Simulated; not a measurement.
Crystal: NiHg.

```
Hg Ni
1.0
     2.98399    0.00000    0.00000
     0.00000    2.98399    0.00000
     0.00000    0.00000    3.14000
Hg Ni
1 1
Direct
  0.00000 0.00000 0.00000
  0.50000 0.50000 0.50000
```

```yaml
Program: an electronic-structure code
Task: single point
Functional: PBE
Potentials_or_basis: built-in PAW
Cutoff: "420 eV (not typed: the program's choice for these potentials)"
k_mesh: 9 × 9 × 9
Occupations: fermi-dirac, width 0.05 eV
Spin: collinear spin, ferromagnetic start
Starting_moments: "[0.0, 1.0] μB"
```

On this cell: pressure 18.3 GPa; largest force under 0.003 eV/Å; net moment 0.00 μB per cell; band gap on the k mesh none (metal or under the smearing width).

The same run follows on a disturbed copy (atoms moved at random, drawn with an rms of 0.05 Å):

```
CELL_PARAMETERS angstrom
2.98399 0.00000 0.00000
0.00000 2.98399 0.00000
0.00000 0.00000 3.14000
ATOMIC_POSITIONS crystal
Hg 0.00546 0.99824 0.02097
Ni 0.50696 0.48982 0.50543
```

What does the disturbed cell give?

The energy (extrapolated to zero smearing) moves by +6.3 meV/atom; pressure 18.6 GPa; largest force 0.459 eV/Å; net moment 0.00 μB per cell; band gap on the k mesh none (metal or under the smearing width).

Forces on the atoms (eV/Å):
```
Hg   0.034 -0.192 -0.416
Ni  -0.034  0.192  0.416
```

Stress tensor (GPa, compression positive):
```
19.16 -0.02 -0.04
-0.02 19.10  0.21
-0.04  0.21 17.57
```

Caveats: the starting moments weren't kept; so large a pressure means that the cell lies far from this level's equilibrium, or that cutoff or potentials fall short (some runs).

Timing: of two timed runs behind this (PBE single point; inputs of 2 atoms), the shorter took 4.1 s of wall time and the longer 42 s, on 2 threads of Arm Neoverse V1. Launch command: `dft run input.yaml --threads 2 --pin off --max-ram 5120MiB --backend cpu --events-out ev --progress --plain --runs-dir out`. The hosts were shared, and the program was a development build.
